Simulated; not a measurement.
# TePd: other elements on the same sites

The calculation used DFT PBEsol, scalar-relativistic, plane waves, PAW. Run with 420 eV cutoff, 12×12×8 k-mesh, Gaussian smearing of 0.10 eV, no spin polarisation.

Starting point, cell and atoms relaxed:

```
Te Pd
1.0
     4.15696    0.00000    0.00000
    -2.07848    3.60004    0.00000
     0.00000    0.00000    5.61795
Te Pd
2 2
Direct
  0.33333 0.66667 0.25000
  0.66667 0.33333 0.75000
  0.00000 0.00000 0.00000
  0.00000 0.00000 0.50000
```

Each substitution replaces an element on all its sites; cell and atoms are then relaxed within the symmetry of the start. The crystals needn't be the stable forms of their compositions. Mesh and smearing follow each crystal's size and gap, and all runs are without spin polarisation.

Energies of formation count from the elements' standard states in the same functional (gases as molecules, bromine and mercury as crystals, carbon as graphite, phosphorus as black phosphorus), at zero temperature and without zero-point motion.

Spin-orbit coupling is left out, which matters for the bands and energies of heavy elements.

(1) Rank these by volume per atom, smallest first.
A. TePd (the start)
B. PtS (Pd→Pt, Te→S)
C. TePt (Pd→Pt)
D. NiS (Pd→Ni, Te→S)
E. TeRh (Pd→Rh)

(2) Rank them by formation energy in this structure, most negative first. Some lie within 10 meV/atom of each other, which is a tie at this accuracy.
A. TePt (Pd→Pt)
B. TePd (the start)
C. PtS (Pd→Pt, Te→S)
D. TeRh (Pd→Rh)
E. NiS (Pd→Ni, Te→S)

## Answers

(1) D (12.74 Å³), B (16.18 Å³), E (19.49 Å³), A (21.02 Å³), C (21.40 Å³).

(2) E (-0.378 eV/atom), B (-0.378 eV/atom), D (-0.322 eV/atom), A (-0.206 eV/atom), C (0.006 eV/atom).

Run times: 11 of the runs behind this needed 1.6 to 93 s of wall time each (median 9.3 s), on 1 to 8 threads of AMD EPYC 9R45 (Zen 5) or Arm Neoverse V1 (where recorded). Launch command of the longest: `dft run input.yaml --threads 1 --pin off --max-ram 2560MiB --backend cpu --events-out ev --progress --plain --runs-dir out`. Some hosts were shared, so the times are rough. The program was a development build.
